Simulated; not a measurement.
Exact exchange in ThSi3Rh: computed gaps and pressures at one geometry

```
Rh Si Th
1.0
    -2.13944    2.13944    4.83578
     2.13944   -2.13944    4.83578
     2.13944    2.13944   -4.83578
Rh Si Th
1 3 1
Cartesian
  0.0000 0.0000 6.3385
  0.0000 0.0000 3.9624
  2.1394 0.0000 2.5556
  0.0000 2.1394 2.5556
  0.0000 0.0000 9.6760
```

All runs: unnamed code, plane waves and PAW, scalar-relativistic (no spin–orbit coupling), 6×6×6 k-mesh, Gaussian smearing of 0.05 eV, no spin polarisation. Semilocal reference PBE: gap zero (metallic on this mesh), pressure 0.0 GPa. The hybrids carry no U.

(1) How do gap and pressure depend on the exact exchange?

## Answers

(1) 
```csv
functional,gap,pressure (GPa),cutoff (eV),core-seconds
revPBE0,zero (metallic on this mesh),-2.1,420,300
HSE06-type hybrid with a screening parameter of 0.1 Å⁻¹,zero (metallic on this mesh),-3.4,420,230
```

On shared hosts the hybrid runs at the reference's cutoff took roughly 23 to 30 times the core time of the semilocal one on the same mesh, with some more bands. Of 3 runs of this kind 1 is left out: 1 is in doubt (a state that may not be the lowest, a dispersion term untested past Rn, a pressure over 10 GPa or a known fault).

Caveats: core times come from shared hosts and scatter; exact exchange suits metals badly: it thins the states at the Fermi level; filled bands differ between k-points; gaps are read on a coarse mesh; its cell was relaxed in this study with PBE, without a dispersion term; stress loosely converged; the mesh of this hybrid run is coarse for a metal; the structure was taken from the Materials Project database, whose cells are computed, and wasn't matched to a measured crystal.

Neither hybrid opens a gap in ThSi3Rh, and none could open here: the primitive cell holds an odd number of electrons, so without spin polarisation at least one band must stay partly filled whatever the exchange. The zero gap therefore follows from electron counting and is no test of how well either functional describes the states at the Fermi level, which are probably mixed Th 6d, Rh 4d and Si 3p in character.

The pressure does respond. Both hybrids give a negative value, -2.1 and -3.4 GPa, at the cell where PBE is stress-free, so both would favour a smaller volume. This suggests that exact exchange draws in the valence density and weakens the repulsion between neighbouring shells, correcting the tendency of PBE to make such lattices too large. The weaker pull in revPBE0 fits the more repulsive revPBE exchange it contains, but the range of the exact exchange differs too, so the two contributions can't be separated from this pair.

Hardware used for the timed runs behind this: 8 threads of Arm Neoverse V2. The machines were shared, and the program was a development build.
